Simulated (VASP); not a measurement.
Li2Se: relaxation of cell and atoms with rev-vdW-DF2

Crystal: Li2Se.

```xyz
3
Lattice="0.0000 3.0025 3.0025 3.0025 0.0000 3.0025 3.0025 3.0025 0.0000" Properties=species:S:1:pos:R:3 pbc="T T T"
Se    0.0000    0.0000    0.0000
Li    4.5038    4.5038    4.5038
Li    1.5012    1.5012    1.5012
```

* Program: VASP 6.6.1
* Task: relaxation of cell and atoms
* Functional: rev-vdW-DF2
* Potentials or basis: VASP PAW PBE potentials, release 64 (Se, Li_sv)
* Cutoff: 600 eV
* k mesh: 8 × 8 × 8
* Occupations: fermi-dirac, width 0.05 eV
* Spin: no spin polarisation
* Further INCAR settings: ALGO = Normal; EDIFF = 1e-07; IBRION = 2; EDIFFG = -0.01; NSW = 40; ISIF = 3

The relaxed volume is 17.81 Å³/atom. The relaxed cell is a = 4.228 Å, b = 4.228 Å, c = 4.228 Å, α = 60.00°, β = 60.00°, γ = 60.00°. The space group after relaxing (to 0.05 Å) is Fm-3m (No. 225) and the energy gained by relaxing is 0.3 meV/atom. The ionic steps are 3, the pressure after relaxing is 0.0 GPa and the band gap on the k mesh is 2.94 eV, indirect (least direct gap 3.42 eV).

Step by step:
```csv
step,energy change (eV),largest force (eV/Å),pressure (GPa),volume (Å³)
1,0.0000,0.0000,-0.43,54.14
2,-0.0007,0.0000,-0.20,53.76
3,-0.0009,0.0000,0.00,53.44
```

Final structure:
```
Se Li
1.0
     0.00000    2.98955    2.98955
     2.98955    0.00000    2.98955
     2.98955    2.98955    0.00000
Se Li
1 2
Cartesian
  0.0000 0.0000 0.0000
  4.4843 4.4843 4.4843
  1.4948 1.4948 1.4948
```

Levels at points of the mesh, in eV from the valence-band top:
| k point | band 3 | band 4 | band 5 | band 6 | band 7 | band 8 | band 9 | band 10 |
| --- | --- | --- | --- | --- | --- | --- | --- | --- |
| (0.00, 0.00, 0.00) | -11.44 | 0.00 | 0.00 | 0.00 | 3.42 | 5.63 | 5.63 | 5.63 |
| (0.50, 0.00, 0.00) | -11.07 | -2.94 | -0.53 | -0.53 | 5.16 | 5.96 | 5.96 | 7.97 |
| (0.50, 0.50, 0.00) | -10.96 | -2.29 | -1.46 | -1.46 | 2.94 | 6.24 | 10.38 | 10.38 |

Run time: 110 s on 1 thread of AMD EPYC 9R45 (Zen 5), on a shared host, peak memory 0.44 GiB.

Caveat: the cutoff is under 1.25 times the usual one of these potentials, so pressure, stress and relaxed cells hold a basis-set (Pulay) error; the PAW data sets were made with another functional, which shifts forces and pressure a little. A k mesh can miss the band edges.
